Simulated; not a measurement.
All numbers below come from DFT PBE, scalar-relativistic, plane waves, PAW. Settings: cutoff 420 eV, Γ-centred meshes spaced at most about 0.3 Å⁻¹ (2π included), Gaussian smearing. No spin polarisation.

These are static total energies at zero pressure.

Two forms of ZnIn2Te4 were relaxed alike.

A. Space group I-4 (No. 82), tetragonal, a = 6.251 Å, c = 12.605 Å. Around Zn lie 4 Te at 2.70 Å; In on its first site has 4 Te at 2.85 Å; In on its second site is surrounded by 4 Te at 2.85 Å; Te has 1 Zn at 2.70 Å and 2 In at 2.85 Å.

B. Space group I-42m (No. 121), tetragonal, a = 6.308 Å, c = 12.442 Å. Around Zn lie 4 Te at 2.70 Å; around In lie 4 Te at 2.85 Å; around Te lie 1 Zn at 2.70 Å and 2 In at 2.85 Å.

Question: Which arrangement of the elements on these sites is preferred, and by what margin?

Answer: They are level within the accuracy (2 meV/atom apart, with A the lower in these runs). The two share one framework of sites and differ in which element sits where. A has space group I-4 (No. 82), 35.2 Å³/atom and a gap of 0.85 eV on its mesh; B has space group I-42m (No. 121), 35.4 Å³/atom and a gap of 0.62 eV. Counting Te atoms around In and Zn (those within 1.25 times the shortest such distance or 1.15 times the sum of covalent radii), A and B both have Zn 4, In 4. Origin: A, reached from a cell as deposited in COD, among other starts; B, invented.

These runs have no spin–orbit coupling, which can matter for Te. Kohn–Sham gaps at this level usually fall short of measured ones. The missing spin–orbit coupling can work the other way here. Cells relaxed within their symmetry can be saddle points.
